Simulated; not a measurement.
# MnAs (P6_3/mmc): relaxation of cell and atoms with PBEsol+D4

Aim: the relaxation of cell and atoms of MnAs with PBEsol+D4.

Program: an electronic-structure code. These are calculated values, not measurements. Logs are shortened: lines on timing, memory, paths and dates and some standing lists are left out, and cuts for length are marked.

**1. The crystal as given**

Symmetry: P6_3/mmc, No. 194, hexagonal system. Conventional cell: a = 3.710 Å, b = 3.710 Å, c = 5.691 Å, α = 90.00°, β = 90.00°, γ = 120.00°. As (site symmetry -6m2) has 6 Mn at 2.57 Å as nearest neighbours. Mn (site symmetry -3m) has 6 As at 2.57 Å and 2 Mn at 2.85 Å as nearest neighbours.

**2. Relaxation of cell and atoms, PBEsol+D4, collinear spin, ferromagnetic start**

The input, input.yaml:

```yaml
crystal:
  lattice:
    - [3.71, 0.0, 0.0]
    - [-1.855, 3.212954248, 0.0]
    - [0.0, 0.0, 5.691]
  atoms:
    - { symbol: As, position: [0.6666666667, 0.3333333333, 0.75] }
    - { symbol: As, position: [0.3333333333, 0.6666666667, 0.25] }
    - { symbol: Mn, position: [0.0, 0.0, 0.5], spin: 4.0 }
    - { symbol: Mn, position: [0.0, 0.0, 0.0], spin: 4.0 }
hamiltonian:
  xc: pbesol
  pseudopotentials: { kind: paw }
  dispersion: d4
magnetization:
  spin_polarized: true
kpoints:
  mp_grid: { grid: [8, 8, 5] }
scf:
  occupations: { method: fermi_dirac, width: 0.05 }
output:
  forces: true
  stress: true
  write_density: true
  write_potential: true
  elf: true
  volumetric_format: npy
relax:
  f_tol: 0.01
  max_steps: 40
  cell: { stress_tol: 0.05 }
```

Potentials or basis: built-in PAW.

Started as:

```
dft run input.yaml --threads 2 --pin off --max-ram 5632MiB --backend cpu --events-out ev --progress --plain --runs-dir out
```

Output:

```text
Warning: RAYON_NUM_THREADS=2 ignored (pool sized by the plan → 2); use --threads N
Engine: dft, x86_64-unknown-linux-gnu
Pseudopotentials: kind: paw
Pseudopotential: As, paw, valence charge 15, recommended cutoff 420 eV (normal), As.paw
Pseudopotential: Mn, paw, valence charge 15, recommended cutoff 420 eV (normal), Mn.paw
Functional definition: PBEsol
  exchange = pbesol_x
  correlation = pbesol_c
Crystal: 4 atoms, lattice volume = 67.837 Å³
Basis set: ecut = 420 eV, 1339 PW (Γ), exchange–correlation on 50×50×80 points (8 copies of the dense FFT grid, shifted against one another)
Bands: 41, of which v1, the nominal top of the filled ones, is band 30 counted from 1 (29 counted from 0)
Symmetry: 24 space group operations
Space group: P63/mmc (ITA 194), of the structure as read, at distance tolerance 4.1e-5 Å
Magnetic group: BNS 194.263 (UNI 1493), of the structure as read, at distance tolerance 4.1e-5 Å
k-points: 30 of 320
Non-local potential: As, projectors of the file, l = 0: 2, l = 1: 2, l = 2: 3, l = 3: 1
Non-local potential: Mn, projectors of the file, l = 0: 3, l = 1: 2, l = 2: 3, l = 3: 1
PAW form: soft (Blöchl's): semilocal exchange-correlation on the pseudo side does not see the compensation charge
PAW frozen core: As, regenerated for the run's functional, and the local potential with it (the file was generated under x = pbe(κ = 0.804, μ = 0.2195149727645171), c = pbe(β = 0.06672455060314922))
PAW frozen core: Mn, regenerated for the run's functional, and the local potential with it (the file was generated under x = pbe(κ = 0.804, μ = 0.2195149727645171), c = pbe(β = 0.06672455060314922))
PAW one-centre angular grid: As, 590 points (default); XC on 64 Gauss nodes
PAW one-centre angular grid: Mn, 590 points (default); XC on 64 Gauss nodes
Initial density: superposition of atomic densities (chi_scale 0.1, normalization cell)
Starting moments: Σ|m| = 8 μB on 2 of 4 sites
Initial wavefunctions: pseudopotential atomic-orbital guess
Functional: x = pbesol(κ = 0.804, μ = 0.12345679012345678), c = pbesol(β = 0.046)
iter 1 solved again at ethr=1.00e-3 eV; its pass at ethr=3.10e-3 eV (dr2=6.02e-1 eV) is discarded
SCF iter   1: F=—  HF=-17364.129801 eV  |F-HF|=—  |Δ(HF+E_count)|=         —  Δρ=2.36e-2 (↑2.36e-2 ↓1.82e-2)  dr2=6.05e-1  dr2_m=1.21e-1  M=7.070 μB ∫|m|=7.659 μB  β_m=0.30  ethr=1.00e-3  ⟨swp⟩=1.4  Hψ=11185  notcnv=0
Mixer restart at iter 1: flushing history
preconditioner: auto → Kerker (q_TF=auto, 2.673 Å⁻¹)  [metal: Δε(μ)=0.062 eV  Ē_g=8.545 eV  σ=0.050 eV  W_gap=0.30  n_scr=22 (ndim 8)  ℏωp=22.1 eV  f_vac=0.000  D(μ)=1.88/eV (n_scr^D=10)]
spin=Collinear: Kerker preconditioning applied to the charge; magnetization (m = ρ↑ − ρ↓) channel mixes plain (no charge-response kernel on spin).
SCF iter   2: F=—  HF=-17364.131141 eV  |F-HF|=—  |Δ(HF+E_count)|=   1.34e-3  Δρ=1.48e-2 (↑1.20e-2 ↓1.48e-2)  dr2=2.07e-1  dr2_m=5.80e-2  M=7.000 μB ∫|m|=7.634 μB  β_m=0.44  ethr=1.00e-3  ⟨swp⟩=2.0  Hψ=3178  notcnv=0
SCF iter   3: F=—  HF=-17364.545040 eV  |F-HF|=—  |Δ(HF+E_count)|=         —  Δρ=2.74e-2 (↑1.50e-2 ↓2.74e-2)  dr2=3.44e-1  dr2_m=2.45e-1  M=6.402 μB ∫|m|=7.112 μB  β_m=0.44  ethr=3.44e-4  ⟨swp⟩=2.0  Hψ=3240  notcnv=0  defer=35
Mixer restart at iter 3: flushing history
SCF iter   4: F=—  HF=-17364.904734 eV  |F-HF|=—  |Δ(HF+E_count)|=   3.60e-1  Δρ=1.90e-2 (↑1.19e-2 ↓1.90e-2)  dr2=1.93e-1  dr2_m=1.30e-1  M=6.317 μB ∫|m|=7.029 μB  β_m=0.69  ethr=3.44e-4  ⟨swp⟩=2.1  Hψ=3416  notcnv=0  defer=44
SCF iter   5: F=—  HF=-17365.072415 eV  |F-HF|=—  |Δ(HF+E_count)|=   1.68e-1  Δρ=3.60e-3 (↑3.60e-3 ↓2.42e-3)  dr2=4.17e-2  dr2_m=4.61e-4  M=6.175 μB ∫|m|=6.897 μB  β_m=0.66  ethr=3.21e-4  ⟨swp⟩=2.3  Hψ=3842  notcnv=0  defer=140
SCF iter   6: F=—  HF=-17365.053938 eV  |F-HF|=—  |Δ(HF+E_count)|=   1.85e-2  Δρ=2.48e-3 (↑2.48e-3 ↓2.38e-3)  dr2=8.58e-3  dr2_m=2.36e-4  M=6.160 μB ∫|m|=6.869 μB  β_m=0.76  ethr=6.94e-5  ⟨swp⟩=2.4  Hψ=4127  notcnv=0  defer=155
SCF iter   7: F=—  HF=-17365.065205 eV  |F-HF|=—  |Δ(HF+E_count)|=   1.13e-2  Δρ=2.08e-3 (↑1.08e-3 ↓2.08e-3)  dr2=4.52e-3  dr2_m=3.51e-4  M=6.200 μB ∫|m|=6.902 μB  β_m=0.88  ethr=1.43e-5  ⟨swp⟩=2.0  Hψ=3403  notcnv=0  defer=169
SCF iter   8: F=—  HF=-17365.067992 eV  |F-HF|=—  |Δ(HF+E_count)|=   2.79e-3  Δρ=4.35e-4 (↑4.35e-4 ↓2.83e-4)  dr2=4.57e-4  dr2_m=2.12e-5  M=6.229 μB ∫|m|=6.933 μB  β_m=0.94  ethr=7.53e-6  ⟨swp⟩=2.1  Hψ=4538  notcnv=0  defer=169
SCF iter   9: F=—  HF=-17365.067970 eV  |F-HF|=—  |Δ(HF+E_count)|=   2.16e-5  Δρ=4.51e-4 (↑4.51e-4 ↓2.49e-4)  dr2=3.17e-4  dr2_m=7.46e-6  M=6.234 μB ∫|m|=6.939 μB  β_m=0.80  ethr=7.62e-7  ⟨swp⟩=2.0  Hψ=3984  notcnv=0  defer=169
SCF iter  10: F=—  HF=-17365.067877 eV  |F-HF|=—  |Δ(HF+E_count)|=   9.29e-5  Δρ=4.76e-5 (↑4.54e-5 ↓4.76e-5)  dr2=5.47e-6  dr2_m=3.65e-7  M=6.232 μB ∫|m|=6.936 μB  β_m=0.90  ethr=5.28e-7  ⟨swp⟩=2.0  Hψ=3802  notcnv=0  defer=169
SCF iter  11: F=—  HF=-17365.067881 eV  |F-HF|=—  |Δ(HF+E_count)|=   3.79e-6  Δρ=2.72e-5 (↑2.23e-5 ↓2.72e-5)  dr2=3.96e-7  dr2_m=3.05e-7  M=6.232 μB ∫|m|=6.936 μB  β_m=0.95  ethr=9.12e-9  ⟨swp⟩=2.0  Hψ=3147  notcnv=0  defer=169
[... 100 lines left out ...]
SCF 7 converged in 10 iterations: F = -17365.510528 eV  dr2 = 6.26e-12
relax step   7: F+E_penalty+E_count = -17365.51052843 eV  Δ(F+E_penalty+E_count) = +2.021e-3 eV  max|allowed force component| = 2.313e-17 eV/Å  Δτ_max = 0.0000 Å  P = -0.010 GPa  Ω = 57.365 Å³  stress off target by 1.39e-2 GPa  SCF on the basis re-selected at this cell (its energy is not comparable with the rows above)  (10 SCF iters)
basis re-selected at this cell: Δ(F+E_penalty+E_count) = +2.021e-3 eV, ΔP = -0.010 GPa vs the last step (what re-selecting the basis moved, of the pressure what is left beyond the Pulay correction that the steps carried, after the strain that the cell walked since its last selection, with what the two solves' SCF thresholds leave and, on support functions, any second-order correction that the steps lacked; it is no measure of the basis error at this ecutwfc). The dense FFT grid was sized anew with the basis: this SCF ran on 24×24×36 points, the steps before it on 25×25×40, so part of this shift can come from that change (see relax.cell in the input reference). This SCF's stress stands 1.39e-2 GPa from its target on what of the cell is left free (relax.cell.stress_tol is 5.00e-2 GPa) and its largest allowed force component is 2.31e-17 eV/Å (relax.f_tol is 1.00e-2 eV/Å): within both
SCF converged after 10 iterations
Magnetization: 4.5617 μB (32.2808 up, 27.7192 down)
Absolute magnetization: 5.0417 μB (∫|ρ↑−ρ↓|, with the PAW one-centre terms)
Spin contamination: 0.1138 ħ² per cell (⟨S²⟩ above its minimum at these occupations)
Per-site moments (μB) at R_I (Å): [(-0.07182477226029178, 1.0038028133267716), (-0.07182477226029219, 1.0038028133267716), (2.2477685861948076, 1.0038028133267716), (2.2477685861948067, 1.0038028133267716)]
Free energy (F): -17365.510528 eV
Harris-Foulkes:  -17365.510528 eV  (|F-HF|=1.46e-11)
Internal energy: -17365.486721 eV  (E = F + TS)
E sigma→0 (E₀):  -17365.498625 eV
Entropy (-TS):   -0.023808 eV (-5.952 meV/atom)
Fermi energy:    16.103678 eV
--- Per-component energies (eV) ---
  E_band       = -751.784267
  E_kinetic    = 828.094062
  E_local      = -6504.917749  (includes V_loc(G=0)·N_el)
  E_nonlocal   = -845.583744
  E_hartree    = 3183.427858
  E_xc         = -387.421239
  E_vxc        = -454.552023  (∫ρ·V_xc dr)
  E_paw        = -6131.831365  (= ΣΔE_a)
  E_vpaw       = -141.680373  (= ΣTr[D̂ρ^β])
  E_aug_tail   = -0.000001  (compensation charges beyond the density's cutoff)
  E_ewald      = -7508.462201
  E_disp       = -1.064500  (pairwise vdW)
  E_core_change = 2.272158  (= ΣΔE_core)
  E_smearing   = -0.023808  (= −TS)
  E_closure    = 0.000000  (closes the sum)
  Σ components = -17365.510528   (vs F -17365.510528, Δ=0.00e0)
--- Forces (eV/Å), atoms counted from 1 ---
  atom   1  As    -0.00000000    -0.00000000     0.00000000
  atom   2  As     0.00000000     0.00000000    -0.00000000
  atom   3  Mn     0.00000000     0.00000000    -0.00000000
  atom   4  Mn     0.00000000     0.00000000     0.00000000
  max |Σ_I F_I| component: 4.63e-18 eV/Å
--- Stress (GPa, compression-positive) ---
       -0.007862      -0.000000       0.000000
        0.000000      -0.007862       0.000000
        0.000000       0.000000      -0.013919
  P = ⅓ Tr σ = -0.0099 GPa (-0.099 kbar)
--- Band table (eV; the first three rows and the last of 60) ---
  k-point 0 ↑: bands = ["-64.1225", "-64.0990", "-33.0843", "-33.0843", "-33.0612", "-33.0612", "-33.0076", "-32.7884", "-19.8164", "-19.8164", "-19.8025", "-19.8025", "-19.8001", "-19.7985", "-19.7894", "-19.7894", "-19.7858", "-19.7858", "1.7841", "5.1627", "8.8417", "11.5535", "11.5535", "12.5709", "13.2918", "13.2918", "13.6899", "13.6899", "14.9012", "14.9012", "16.7069", "16.9065", "16.9065", "18.2593", "20.0292", "20.0292", "20.1831", "23.3942", "23.3942", "23.4497", "27.4168"]
  k-point 1 ↑: bands = ["-64.1203", "-64.1013", "-33.0821", "-33.0821", "-33.0634", "-33.0634", "-32.9869", "-32.8096", "-19.8151", "-19.8151", "-19.8039", "-19.8039", "-19.8000", "-19.7986", "-19.7890", "-19.7890", "-19.7861", "-19.7861", "1.9802", "4.5292", "9.7045", "11.7019", "11.7019", "12.6361", "13.3935", "13.3935", "13.4079", "13.4079", "14.5703", "14.5703", "16.3677", "17.3630", "17.4861", "17.4861", "19.8805", "19.8805", "20.6141", "23.4643", "23.4643", "23.9734", "25.9475"]
  k-point 2 ↑: bands = ["-64.1144", "-64.1072", "-33.0764", "-33.0764", "-33.0692", "-33.0692", "-32.9324", "-32.8647", "-19.8117", "-19.8117", "-19.8074", "-19.8074", "-19.7995", "-19.7990", "-19.7881", "-19.7881", "-19.7870", "-19.7870", "2.5549", "3.4568", "11.3288", "12.1286", "12.1286", "12.4889", "12.7628", "12.7628", "13.6776", "13.6776", "14.0891", "14.0891", "15.8149", "16.0210", "18.5155", "18.5155", "19.3853", "19.3853", "21.6807", "23.1363", "23.7855", "23.7855", "24.5790"]
  k-point 29 ↓: bands = ["-61.6404", "-61.6325", "-30.6568", "-30.5960", "-30.5917", "-30.5871", "-30.5832", "-30.5829", "-19.8282", "-19.8266", "-19.8264", "-19.8227", "-19.8143", "-19.8142", "-19.8020", "-19.8017", "-19.8000", "-19.7991", "4.8051", "4.8820", "10.0115", "10.2721", "11.2178", "11.9675", "13.3764", "13.4088", "15.7664", "16.0803", "16.2503", "16.5421", "16.9049", "17.0546", "17.4292", "17.7388", "20.2209", "20.5776", "23.0652", "23.8026", "24.2828", "25.4421", "26.1685"]
--- Relaxed structure (6 steps of the walk, 6 accepted, 1 SCFs on fresh bases) ---
  F+E_penalty+E_count = -17365.51052843 eV   max|allowed force component| = 2.313e-17 eV/Å   (the final SCF, on the basis selected at the relaxed cell)
  cell:  # Å, volume = 57.3651 Å³
    - [3.5355370459090154, -1.031104299660705e-33, -9.34381241462444e-34]
    - [-1.7677685229545077, 3.0618648977781966, -6.8892424209417556e-18]
    - [-1.4333055647428818e-33, -1.2202688115381422e-17, 5.2991473282416806]
  atoms:
    - { symbol: As, position: [0.6666666666666666, 0.3333333333333332, 0.75] }
    - { symbol: As, position: [0.3333333333333332, 0.6666666666666665, 0.24999999999999997] }
    - { symbol: Mn, position: [0.0, 3.851859888774472e-34, 0.49999999999999994] }
    - { symbol: Mn, position: [-1.2935072109357525e-34, -1.2390489336217492e-35, 1.0575524646301374e-36] }
```

It took 41 s on 2 threads of Intel Xeon Platinum 8175M at 2.50GHz (Skylake/Cascade Lake), shared host; peak memory 0.5 GiB.

What came out:

```
Free energy                            : -17365.5105 eV
Relaxed volume                         : 14.34 Å³/atom
Relaxed cell                           : a = 3.536 Å, b = 3.536 Å, c = 5.299 Å, α = 90.00°, β = 90.00°, γ = 120.00°
Space group after relaxing (to 0.05 Å) : P6_3/mmc (No. 194)
Energy gained by relaxing              : 110.7 meV/atom
Ionic steps                            : 7
Pressure after relaxing                : 0.0 GPa
Band gap on the k mesh                 : none (metal or under the smearing width)
Net moment                             : 4.56 μB per cell
Absolute moment                        : 5.04 μB per cell
Site moments                           : As -0.07; Mn +2.25 μB
```

The path:
```csv
step,energy change (eV),largest force (eV/Å),volume (Å³)
1,0.0000,0.0000,67.84
2,-0.3582,0.0000,61.53
3,-0.3882,0.0000,54.47
4,-0.4427,0.0000,57.90
5,-0.4447,0.0000,57.37
6,-0.4447,0.0000,57.37
7,-0.4426,0.0000,57.37
```

Final structure:
```
CELL_PARAMETERS angstrom
3.53554 0.00000 0.00000
-1.76777 3.06186 0.00000
0.00000 0.00000 5.29915
ATOMIC_POSITIONS crystal
As 0.66667 0.33333 0.75000
As 0.33333 0.66667 0.25000
Mn 0.00000 0.00000 0.50000
Mn 0.00000 0.00000 0.00000
```

Caveat: the volume moved by over 15 %; the plane-wave basis is chosen anew once the cell has moved, so the energies of steps on either side of that aren't comparable; the volume moved by -15 % from the deposited cell, more than functionals usually miss; only a ferromagnetic start was run, and an antiferromagnetic order may lie lower in energy; pairwise dispersion overbinds metals, which lowers pressure and volume; the PAW data sets come from PBE, with cores solved anew for the run's functional, which leaves a small shift of forces and pressure.
